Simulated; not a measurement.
# SnS2 (Berndtite-2T) (P-3m1): notebook

Runs on SnS2 (Berndtite-2T). Level: r2SCAN. Tasks: band structure, single point, equation of state.

Everything below comes from runs of the program. Logs are shortened: lines on timing, memory, paths and dates and some standing lists are left out, and cuts for length are marked.

### 1 The structure

It takes space group P-3m1 (No. 164, trigonal). The conventional cell has a = 3.639 Å, b = 3.639 Å, c = 5.868 Å, α = 90.00°, β = 90.00°, γ = 120.00°. Sn (site symmetry -3m) is surrounded by 6 S at 2.56 Å. Around S (site symmetry 3m) lie 3 Sn at 2.56 Å.

### 2 Band structure, r2SCAN

File input.yaml:

```yaml
crystal:
  lattice:
    - [3.639, 0.0, 0.0]
    - [-1.8195, 3.1514664444, 0.0]
    - [0.0, 0.0, 5.868]
  atoms:
    - { symbol: Sn, position: [0.0, 0.0, 0.0] }
    - { symbol: S, position: [0.6666666667, 0.3333333333, 0.75] }
    - { symbol: S, position: [0.3333333333, 0.6666666667, 0.25] }
hamiltonian:
  xc: r2scan
  pseudopotentials: { kind: paw }
kpoints:
  mp_grid: { grid: [8, 8, 5] }
  band_path:
    path:
      - [[0.0, 0.0, 0.0], [0.5, 0.0, 0.0], [0.3333333333, 0.3333333333, 0.0], [0.0, 0.0, 0.0], [0.0, 0.0, 0.5], [0.5, 0.0, 0.5], [0.3333333333, 0.3333333333, 0.5], [0.0, 0.0, 0.5]]
      - [[0.5, 0.0, 0.5], [0.5, 0.0, 0.0]]
      - [[0.3333333333, 0.3333333333, 0.0], [0.3333333333, 0.3333333333, 0.5]]
    npoints: 14
scf:
  occupations: { method: fermi_dirac, width: 0.05 }
  n_extra_bands: 7
output:
  forces: true
  stress: true
  eigenvalues: true
  fatbands: true
```

Potentials or basis: built-in PAW.

On the command line:

```
> dft run input.yaml --threads 2 --pin off --max-ram 5632MiB --backend cpu --events-out ev --progress --plain --runs-dir out
```

What it wrote:

```text
Warning: RAYON_NUM_THREADS=2 ignored (pool sized by the plan → 2); use --threads N
scf.n_extra_bands = 7 over 13 filled bands (N_el = 26.0): the run solves 20 bands
Engine: dft, x86_64-unknown-linux-gnu
Pseudopotentials: kind: paw
Pseudopotential: Sn, paw, valence charge 14, recommended cutoff 500 eV (meta_gga), Sn.paw
Pseudopotential: S, paw, valence charge 6, recommended cutoff 500 eV (meta_gga), S.paw
Functional definition: r2SCAN
  parameter k0 = 0.174
  parameter k1 = 0.065
  parameter a1 = 4.9479
  exchange = r2scan_x(k0 = k0, k1 = k1, a1 = a1)
  correlation = r2scan_c
Crystal: 3 atoms, lattice volume = 67.295 Å³
Basis set: ecut = 500 eV, 1737 PW (Γ), exchange–correlation on 108×108×180 points (64 copies of the dense FFT grid, shifted against one another)
Bands: 20, of which v1, the nominal top of the filled ones, is band 13 counted from 1 (12 counted from 0)
Symmetry: 12 space group operations
Space group: P-3m1 (ITA 164), of the structure as read, at distance tolerance 4.1e-5 Å
k-points: 40 of 320
Non-local potential: Sn, projectors of the file, l = 0: 2, l = 1: 2, l = 2: 2, l = 3: 2
Non-local potential: S, projectors of the file, l = 0: 2, l = 1: 2, l = 2: 2
PAW form: soft (Blöchl's): semilocal exchange-correlation on the pseudo side does not see the compensation charge
PAW frozen core: Sn, regenerated for the run's functional (the file was generated under x = pbe(κ = 0.804, μ = 0.2195149727645171), c = pbe(β = 0.06672455060314922))
PAW frozen core: S, regenerated for the run's functional (the file was generated under x = pbe(κ = 0.804, μ = 0.2195149727645171), c = pbe(β = 0.06672455060314922))
PAW one-centre angular grid: Sn, 590 points (default); XC on 249 of its mesh's 2787 points in the sphere
PAW one-centre angular grid: S, 302 points (default); XC on 160 Gauss nodes
Initial density: superposition of atomic densities (neutral atoms: chi_scale 0, normalization atom), corrected by the library's trained network
Initial wavefunctions: pseudopotential atomic-orbital guess
Functional: x = r2scan, c = r2scan; τ floored in thin density (d = 2e-4 eV/Å³)
SCF iter   1: F=—  HF=-7851.687732 eV  |F-HF|=—  |Δ(HF+E_count)|=         —  Δρ=6.37e-3  dr2=1.73e-2  dr2_τ=1.80e-2  ethr=1.77e-3  ⟨swp⟩=6.1  Hψ=4625  notcnv=0  defer=8
preconditioner: auto → Resta (q_TF=auto, 2.328 Å⁻¹)  ε∞=2.5  [insulator: Δε(μ)=1.770 eV  Ē_g=18.673 eV  σ=0.050 eV  W_gap=1.00  n_scr=22 (ndim 8)  ℏωp=23.1 eV  f_vac=0.022  D(μ)=0.00/eV (n_scr^D=0)  ε∞_Penn≈2.5]
SCF iter   2: F=—  HF=-7851.717867 eV  |F-HF|=—  |Δ(HF+E_count)|=   3.01e-2  Δρ=3.42e-3  dr2=5.08e-3  dr2_τ=6.66e-5  ethr=6.65e-5  ⟨swp⟩=3.0  Hψ=1828  notcnv=0  defer=80
SCF iter   3: F=—  HF=-7851.717565 eV  |F-HF|=—  |Δ(HF+E_count)|=   3.02e-4  Δρ=6.59e-4  dr2=2.01e-4  dr2_τ=1.48e-5  ethr=1.96e-5  ⟨swp⟩=2.1  Hψ=1139  notcnv=0  defer=80
SCF iter   4: F=—  HF=-7851.717483 eV  |F-HF|=—  |Δ(HF+E_count)|=   8.24e-5  Δρ=1.35e-4  dr2=8.33e-6  dr2_τ=9.45e-7  ethr=7.72e-7  ⟨swp⟩=2.1  Hψ=1127  notcnv=0  defer=80
SCF iter   5: F=—  HF=-7851.717483 eV  |F-HF|=—  |Δ(HF+E_count)|=   1.45e-7  Δρ=4.07e-5  dr2=8.42e-7  dr2_τ=2.86e-8  ethr=3.20e-8  ⟨swp⟩=3.0  Hψ=1224  notcnv=0  defer=80
SCF iter   6: F=-7851.717483 eV  HF=-7851.717483 eV  |F-HF|=2.31e-8  |Δ(HF+E_count)|=   6.13e-7  Δρ=8.78e-6  dr2=7.37e-8  dr2_τ=3.42e-9  ethr=3.85e-10  ⟨swp⟩=10.0  Hψ=4622  notcnv=0
SCF 1 converged in 6 iterations: F = -7851.717483 eV  dr2 = 7.37e-8
NSCF: frozen V_eff on 129 k-points
SCF converged after 6 iterations
Free energy (F): -7851.717483 eV
Harris-Foulkes:  -7851.717483 eV  (|F-HF|=2.31e-8)
Internal energy: -7851.717483 eV  (E = F + TS)
E sigma→0 (E₀):  -7851.717483 eV
Fermi energy:    7.297736 eV
--- Per-component energies (eV) ---
  E_band       = -132.508458
  E_kinetic    = 400.714043
  E_local      = -1577.199548  (includes V_loc(G=0)·N_el)
  E_nonlocal   = 26.266519
  E_hartree    = 839.172329
  E_xc         = -556.016572
  E_vxc        = -290.650109  (∫ρ·V_xc dr)
  E_paw        = -5385.512138  (= ΣΔE_a)
  E_vpaw       = -385.091222  (= ΣTr[D̂ρ^β])
  E_aug_tail   = 0.000002  (compensation charges beyond the density's cutoff)
  E_vtau       = 15.099111  (kinetic-family band-sum trace: ∫τ·v_τ [+ j·A + Jᵃ·Aᵃ] dr)
  E_ewald      = -1599.657904
  E_core_change = 0.515786  (= ΣΔE_core)
  E_smearing   = -0.000000  (= −TS)
  E_closure    = -0.000000  (closes the sum)
  Σ components = -7851.717483   (vs F -7851.717483, Δ=0.00e0)
--- Forces (eV/Å), atoms counted from 1 ---
  atom   1  Sn     0.00000000     0.00000000     0.00000000
  atom   2  S      0.00000000    -0.00000000     0.01943364
  atom   3  S      0.00000000     0.00000000    -0.01943364
  max |Σ_I F_I| component: 1.31e-31 eV/Å
--- Stress (GPa, compression-positive) ---
        2.267339       0.000000       0.000000
        0.000000       2.267339      -0.000000
        0.000000      -0.000000       1.701776
  P = ⅓ Tr σ = 2.0788 GPa (20.788 kbar)
--- Band table (eV; the first three rows and the last of 40) ---
  k-point 0: bands = ["-15.2740", "-15.2740", "-15.2179", "-15.1923", "-15.1923", "-8.0483", "-5.9107", "0.6668", "5.7121", "5.7121", "6.0017", "6.0017", "6.4065", "8.8474", "10.5595", "12.2856", "12.2856", "15.8855", "16.4243", "16.4243"]
  k-point 1: bands = ["-15.2740", "-15.2740", "-15.2179", "-15.1923", "-15.1923", "-7.9918", "-6.0404", "1.0007", "5.6728", "5.6728", "5.6896", "6.0583", "6.0583", "9.3348", "10.5950", "12.1865", "12.1865", "15.9092", "16.1857", "16.1857"]
  k-point 2: bands = ["-15.2740", "-15.2740", "-15.2177", "-15.1924", "-15.1924", "-7.8862", "-6.2573", "1.6968", "4.6062", "5.6267", "5.6267", "6.1328", "6.1328", "9.8882", "10.6505", "12.0359", "12.0359", "15.8000", "15.8895", "15.8895"]
  k-point 39: bands = ["-15.3248", "-15.2803", "-15.2065", "-15.1809", "-15.1617", "-5.6248", "-5.3524", "-0.8041", "1.9951", "2.3683", "3.1163", "5.7681", "6.0233", "9.5801", "12.3550", "12.5707", "13.9579", "14.8894", "15.9625", "17.1344"]
```

fatbands.tsv:

```text
# ik	k_distance	band	e_minus_ef	sn0_l0_5S	sn0_l1_5P	sn0_l2_4D	s1_l0_3S	s1_l1_3P	s2_l0_3S	s2_l1_3P
# fermi_ev = 7.297736
# lock_threshold_ev = 1e-12
# [0, 0, 0] at k_distance = 0.000000
# [0.5, 0, 0] at k_distance = 0.996867
# [0.3333333333, 0.3333333333, 0] at k_distance = 1.572408
# [0, 0, 0] at k_distance = 2.723491
# [0, 0, 0.5] at k_distance = 3.258868
# [0.5, 0, 0.5] at k_distance = 4.255735
# [0.3333333333, 0.3333333333, 0.5] at k_distance = 4.831276
# [0, 0, 0.5] at k_distance = 5.982359
# [0.5, 0, 0.5] at k_distance = 5.982359
# [0.5, 0, 0] at k_distance = 6.517736
# [0.3333333333, 0.3333333333, 0] at k_distance = 6.517736
# [0.3333333333, 0.3333333333, 0.5] at k_distance = 7.053113
# jumps = 99 114
# n_points = 129
0	0.000000	0	-22.571718	0.000000	0.000000	0.993499	0.000000	0.003122	0.000000	0.003122
0	0.000000	1	-22.571718	0.000000	0.000000	0.993499	0.000000	0.003122	0.000000	0.003122
0	0.000000	2	-22.515673	0.000465	0.000000	0.996525	0.000036	0.001420	0.000036	0.001420
0	0.000000	3	-22.490072	0.000000	0.000000	0.999594	0.000000	0.000143	0.000000	0.000143
0	0.000000	4	-22.490072	0.000000	0.000000	0.999594	0.000000	0.000143	0.000000	0.000143
0	0.000000	5	-15.346010	0.352418	0.000000	0.000768	0.311044	0.011514	0.311044	0.011514
[... 2268 lines left out ...]
113	6.517736	13	1.122881	0.349889	0.000000	0.001178	0.001490	0.262923	0.001490	0.262923
113	6.517736	14	4.083659	0.000000	0.598296	0.000000	0.068298	0.069198	0.068298	0.069198
113	6.517736	15	5.464870	0.011353	0.000000	0.000096	0.
```

It took 5.6 s on 2 threads of Intel Xeon Platinum 8488C (Sapphire Rapids), shared host; peak memory 0.56 GiB.

Results:

| Item | Value |
| --- | --- |
| Free energy | -7851.7175 eV |
| Pressure | 2.1 GPa |
| Largest force | 0.019 eV/Å |
| Band gap on the k mesh | 1.78 eV, indirect (least direct gap 2.28 eV) |
| Band gap along the path | 1.74 eV, indirect (least direct gap 2.28 eV) |

Forces in eV/Å, atoms in the order of the input:
```
Sn   0.000  0.000  0.000
S    0.000  0.000  0.019
S    0.000  0.000 -0.019
```

Stress tensor (GPa, compression positive):
```
2.27 0.00 0.00
0.00 2.27 0.00
0.00 0.00 1.70
```

Levels at the corners of the path, in eV from the valence-band top:
| point | band 10 | band 11 | band 12 | band 13 | band 14 | band 15 | band 16 | band 17 |
| --- | --- | --- | --- | --- | --- | --- | --- | --- |
| Γ | -0.70 | -0.41 | -0.41 | -0.01 | 2.44 | 4.15 | 5.87 | 5.87 |
| M | -2.84 | -2.68 | -1.06 | -0.33 | 2.01 | 4.97 | 6.35 | 6.60 |
| K | -3.68 | -3.35 | -1.47 | -1.47 | 2.34 | 7.56 | 7.56 | 8.34 |
| Γ | -0.70 | -0.41 | -0.41 | -0.01 | 2.44 | 4.15 | 5.87 | 5.87 |
| A | -0.79 | -0.79 | -0.27 | -0.27 | 3.56 | 4.25 | 5.60 | 5.60 |
| L | -2.51 | -1.86 | -0.77 | -0.69 | 1.81 | 5.14 | 5.99 | 6.83 |
| H | -4.22 | -3.74 | -0.38 | -0.38 | 3.43 | 5.88 | 5.88 | 7.62 |
| A | -0.79 | -0.79 | -0.27 | -0.27 | 3.56 | 4.25 | 5.60 | 5.60 |
| L | -2.51 | -1.86 | -0.77 | -0.69 | 1.81 | 5.14 | 5.99 | 6.83 |
| M | -2.84 | -2.68 | -1.06 | -0.33 | 2.01 | 4.97 | 6.35 | 6.60 |
| K | -3.68 | -3.35 | -1.47 | -1.47 | 2.34 | 7.56 | 7.56 | 8.34 |
| H | -4.22 | -3.74 | -0.38 | -0.38 | 3.43 | 5.88 | 5.88 | 7.62 |

Caveat: spin-orbit coupling is left out, which moves the levels of the heavy elements; the PAW data sets come from PBE, with cores solved anew for the run's functional, which leaves a small shift of forces and pressure.

### 3 Single point, r2SCAN, 21.09 Å³/atom (volume scaled by 0.94)

File input.yaml:

```yaml
crystal:
  lattice:
    - [3.5647138496, 0.0, 0.0]
    - [-1.7823569248, 3.087132751, 0.0]
    - [0.0, 0.0, 5.7482112859]
  atoms:
    - { symbol: Sn, position: [0.0, 0.0, 0.0] }
    - { symbol: S, position: [0.6666666667, 0.3333333333, 0.75] }
    - { symbol: S, position: [0.3333333333, 0.6666666667, 0.25] }
hamiltonian:
  xc: r2scan
  pseudopotentials: { kind: paw }
kpoints:
  mp_grid: { grid: [8, 8, 5] }
scf:
  occupations: { method: fermi_dirac, width: 0.05 }
output:
  forces: true
  stress: true
  eigenvalues: true
```

Potentials or basis: built-in PAW.

On the command line:

```
> dft run input.yaml --threads 2 --pin off --max-ram 5632MiB --backend cpu --events-out ev --progress --plain --runs-dir out
```

Wall time 2.2 s (2 threads of Intel Xeon Platinum 8488C (Sapphire Rapids), shared host); peak memory 0.56 GiB.

Results (log left out):

- Free energy: -7851.5868 eV
- Pressure: 8.7 GPa
- Largest force: 0.665 eV/Å
- Band gap on the k mesh: 1.94 eV, indirect (least direct gap 2.45 eV)

Caveat: odd divisions of the mesh miss points on the zone boundary, where band edges often lie, so the gap on the mesh can be too wide; spin-orbit coupling is left out, which moves the levels of the heavy elements; the PAW data sets come from PBE, with cores solved anew for the run's functional, which leaves a small shift of forces and pressure.

### 4 Single point, r2SCAN, 21.53 Å³/atom (volume scaled by 0.96)

input.yaml: that of step 3 with these lines changed.

```diff
@@ -2,5 +2,5 @@
   lattice:
-    - [3.5647138496, 0.0, 0.0]
-    - [-1.7823569248, 3.087132751, 0.0]
-    - [0.0, 0.0, 5.7482112859]
+    - [3.5898182954, 0.0, 0.0]
+    - [-1.7949091477, 3.1088738388, 0.0]
+    - [0.0, 0.0, 5.7886929809]
   atoms:
@@ -20 +20,5 @@
   eigenvalues: true
+  write_density: true
+  write_potential: true
+  elf: true
+  volumetric_format: npy
```

On the command line:

```
> dft run input.yaml --threads 2 --pin off --max-ram 5632MiB --backend cpu --events-out ev --progress --plain --runs-dir out
```

Wall time 2.9 s (2 threads of Intel Xeon Platinum 8488C (Sapphire Rapids), shared host); peak memory 0.56 GiB.

The run converged. Its results:

| Quantity | Value |
| --- | --- |
| Free energy | -7851.6491 eV |
| Pressure | 6.2 GPa |
| Largest force | 0.417 eV/Å |
| Band gap on the k mesh | 1.88 eV, indirect (least direct gap 2.40 eV) |

Caveat: odd divisions of the mesh miss points on the zone boundary, where band edges often lie, so the gap on the mesh can be too wide; spin-orbit coupling is left out, which moves the levels of the heavy elements; the PAW data sets come from PBE, with cores solved anew for the run's functional, which leaves a small shift of forces and pressure.

### 5 Single point, r2SCAN, 21.98 Å³/atom (volume scaled by 0.98)

input.yaml: that of step 4 with these lines changed.

```diff
@@ -2,5 +2,5 @@
   lattice:
-    - [3.5898182954, 0.0, 0.0]
-    - [-1.7949091477, 3.1088738388, 0.0]
-    - [0.0, 0.0, 5.7886929809]
+    - [3.6145764453, 0.0, 0.0]
+    - [-1.8072882227, 3.1303150256, 0.0]
+    - [0.0, 0.0, 5.828616263]
   atoms:
@@ -20,5 +20 @@
   eigenvalues: true
-  write_density: true
-  write_potential: true
-  elf: true
-  volumetric_format: npy
```

On the command line:

```
> dft run input.yaml --threads 2 --pin off --max-ram 5632MiB --backend cpu --events-out ev --progress --plain --runs-dir out
```

It took 2.4 s on 2 threads of Intel Xeon Platinum 8488C (Sapphire Rapids), shared host; peak memory 0.56 GiB.

Results (log left out):

```
Free energy            : -7851.6920 eV
Pressure               : 4.0 GPa
Largest force          : 0.190 eV/Å
Band gap on the k mesh : 1.83 eV, indirect (least direct gap 2.34 eV)
```

Caveat: odd divisions of the mesh miss points on the zone boundary, where band edges often lie, so the gap on the mesh can be too wide; spin-orbit coupling is left out, which moves the levels of the heavy elements; the PAW data sets come from PBE, with cores solved anew for the run's functional, which leaves a small shift of forces and pressure.

### 6 Single point, r2SCAN, 22.43 Å³/atom

input.yaml: that of step 5 with these lines changed.

```diff
@@ -2,5 +2,5 @@
   lattice:
-    - [3.6145764453, 0.0, 0.0]
-    - [-1.8072882227, 3.1303150256, 0.0]
-    - [0.0, 0.0, 5.828616263]
+    - [3.639, 0.0, 0.0]
+    - [-1.8195, 3.1514664444, 0.0]
+    - [0.0, 0.0, 5.868]
   atoms:
```

Potentials or basis: built-in PAW.

On the command line:

```
> dft run input.yaml --threads 2 --pin off --max-ram 5632MiB --backend cpu --events-out ev --progress --plain --runs-dir out
```

Run time: 2.2 s. Hardware: 2 threads of Intel Xeon Platinum 8488C (Sapphire Rapids), shared host; peak memory 0.56 GiB.

The run converged. Its results:

```yaml
Free_energy: -7851.7175 eV
Pressure: 2.1 GPa
Largest_force: 0.019 eV/Å
Band_gap_on_the_k_mesh: 1.78 eV, indirect (least direct gap 2.28 eV)
```

Caveat: odd divisions of the mesh miss points on the zone boundary, where band edges often lie, so the gap on the mesh can be too wide; spin-orbit coupling is left out, which moves the levels of the heavy elements; the PAW data sets come from PBE, with cores solved anew for the run's functional, which leaves a small shift of forces and pressure.

### 7 Single point, r2SCAN, 22.88 Å³/atom (volume scaled by 1.02)

input.yaml: that of step 6 with these lines changed.

```diff
@@ -2,5 +2,5 @@
   lattice:
-    - [3.639, 0.0, 0.0]
-    - [-1.8195, 3.1514664444, 0.0]
-    - [0.0, 0.0, 5.868]
+    - [3.6631000401, 0.0, 0.0]
+    - [-1.83155002, 3.1723376913, 0.0]
+    - [0.0, 0.0, 5.9068620597]
   atoms:
```

On the command line:

```
> dft run input.yaml --threads 2 --pin off --max-ram 5632MiB --backend cpu --events-out ev --progress --plain --runs-dir out
```

Wall time 2.2 s (2 threads of Intel Xeon Platinum 8488C (Sapphire Rapids), shared host); peak memory 0.56 GiB.

Results (log left out):

```
Free energy            : -7851.7275 eV
Pressure               : 0.3 GPa
Largest force          : 0.212 eV/Å
Band gap on the k mesh : 1.73 eV, indirect (least direct gap 2.22 eV)
```

Caveat: odd divisions of the mesh miss points on the zone boundary, where band edges often lie, so the gap on the mesh can be too wide; spin-orbit coupling is left out, which moves the levels of the heavy elements; the PAW data sets come from PBE, with cores solved anew for the run's functional, which leaves a small shift of forces and pressure.

### 8 Single point, r2SCAN, 23.33 Å³/atom (volume scaled by 1.04)

input.yaml: that of step 7 with these lines changed.

```diff
@@ -2,5 +2,5 @@
   lattice:
-    - [3.6631000401, 0.0, 0.0]
-    - [-1.83155002, 3.1723376913, 0.0]
-    - [0.0, 0.0, 5.9068620597]
+    - [3.6868870705, 0.0, 0.0]
+    - [-1.8434435353, 3.192937864, 0.0]
+    - [0.0, 0.0, 5.9452193816]
   atoms:
```

On the command line:

```
> dft run input.yaml --threads 2 --pin off --max-ram 5632MiB --backend cpu --events-out ev --progress --plain --runs-dir out
```

It took 2.2 s on 2 threads of Intel Xeon Platinum 8488C (Sapphire Rapids), shared host; peak memory 0.56 GiB.

It converged, with:

```
Free energy            : -7851.7236 eV
Pressure               : -1.2 GPa
Largest force          : 0.388 eV/Å
Band gap on the k mesh : 1.68 eV, indirect (least direct gap 2.17 eV)
```

Caveat: odd divisions of the mesh miss points on the zone boundary, where band edges often lie, so the gap on the mesh can be too wide; spin-orbit coupling is left out, which moves the levels of the heavy elements; the PAW data sets come from PBE, with cores solved anew for the run's functional, which leaves a small shift of forces and pressure.

### 9 Single point, r2SCAN, 23.78 Å³/atom (volume scaled by 1.06)

input.yaml: that of step 8 with these lines changed.

```diff
@@ -2,5 +2,5 @@
   lattice:
-    - [3.6868870705, 0.0, 0.0]
-    - [-1.8434435353, 3.192937864, 0.0]
-    - [0.0, 0.0, 5.9452193816]
+    - [3.7103710608, 0.0, 0.0]
+    - [-1.8551855304, 3.2132755961, 0.0]
+    - [0.0, 0.0, 5.983088042]
   atoms:
```

Potentials or basis: built-in PAW.

On the command line:

```
> dft run input.yaml --threads 2 --pin off --max-ram 5632MiB --backend cpu --events-out ev --progress --plain --runs-dir out
```

Run time: 2.3 s. Hardware: 2 threads of Intel Xeon Platinum 8488C (Sapphire Rapids), shared host; peak memory 0.61 GiB.

It converged, with:

```yaml
Free_energy: -7851.7072 eV
Pressure: -2.6 GPa
Largest_force: 0.551 eV/Å
Band_gap_on_the_k_mesh: 1.63 eV, indirect (least direct gap 2.06 eV)
```

Caveat: odd divisions of the mesh miss points on the zone boundary, where band edges often lie, so the gap on the mesh can be too wide; spin-orbit coupling is left out, which moves the levels of the heavy elements; the PAW data sets come from PBE, with cores solved anew for the run's functional, which leaves a small shift of forces and pressure.

### 10 Equation of state, r2SCAN

This step only gathers the single runs of the series.

Results:

```yaml
Equilibrium_volume: 22.97 Å³/atom
Bulk_modulus_at_fixed_shape_and_positions: 83 GPa
Pressure_derivative_of_the_bulk_modulus: 4.7
```

Energy against volume, from the lowest point:
```
volume (Å³/atom)  energy (meV/atom)
          21.086              46.89
          21.535              26.13
          21.983              11.83
          22.432               3.33
          22.880               0.00
          23.329               1.30
          23.778               6.74
```

Caveat: the cell was scaled at fixed shape and fractional positions, which overstates the stiffness of a crystal with free parameters, most of all of layers and chains; the PAW data sets were made with another functional, which shifts forces and pressure a little.
